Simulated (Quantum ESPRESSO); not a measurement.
CdCl2 under changes of volume

One of the cells (24.903 Å³/atom); the others are scaled copies at fixed shape and fractional positions:

```
CELL_PARAMETERS angstrom
1.92500 1.11140 5.82000
-1.92500 1.11140 5.82000
0.00000 -2.22280 5.82000
ATOMIC_POSITIONS crystal
Cd 0.00000 0.00000 0.00000
Cl 0.75000 0.75000 0.75000
Cl 0.25000 0.25000 0.25000
```

| Item | Value |
| --- | --- |
| Program | Quantum ESPRESSO 7.5 |
| Functional | PBEsol |
| Potentials or basis | GBRV 1.5 PBEsol |
| Cutoff | 612 eV |
| Density cutoff | 4898 eV |
| k mesh | 8 × 8 × 8 |
| Occupations | fermi-dirac, width 0.05 eV |
| Spin | no spin polarisation |

| volume (Å³/atom) | energy over the lowest point (meV/atom) | pressure (GPa) | gap on the mesh (eV) |
| --- | --- | --- | --- |
| 23.409 | 6.56 | 2.3 | 3.47 |
| 23.907 | ? | ? | ? |
| 24.405 | 0.00 | -0.1 | 3.32 |
| 24.903 | 1.90 | -1.1 | 3.25 |
| 25.401 | 6.75 | -2.0 | 3.18 |
| 25.899 | 14.20 | -2.8 | 3.12 |
| 26.397 | 23.97 | -3.5 | 3.05 |

Q: What does the run at 23.907 Å³/atom give?

A: Energy over the lowest point 1.41 meV/atom; pressure 1.0 GPa; gap on the mesh 3.40 eV.

Worked out: A Birch-Murnaghan fit of order 3 (a polynomial in V^(-2/3)) to the other rows has its minimum at 24.36 Å³/atom with B0 = V·E''(V) = 53 GPa and B' = 4.9 at fixed shape and positions, which overstates the stiffness. It gives 1.41 meV/atom at 23.907 Å³/atom, against the run's 1.41, and -dE/dV = 1.0 GPa, against 1.0. A straight line through the other rows of the gap, of slope -3.48 eV per unit of ln V, gives 3.39 eV, against the run's 3.40.

Energies are extrapolated to zero smearing.

A mesh can miss the band edges. Spin-orbit coupling on Cd is left out.

Time and hardware: 7 timed runs behind this (PBEsol single point; inputs of 3 atoms) took 55 to 70 s of wall time each (median 70 s), on 2 MPI ranks of Arm Neoverse V2. Launch command: `OMP_NUM_THREADS=1 mpirun -n 2 pw.x -nk 2 -in pw.in > pw.out`. The hosts were shared with other jobs.
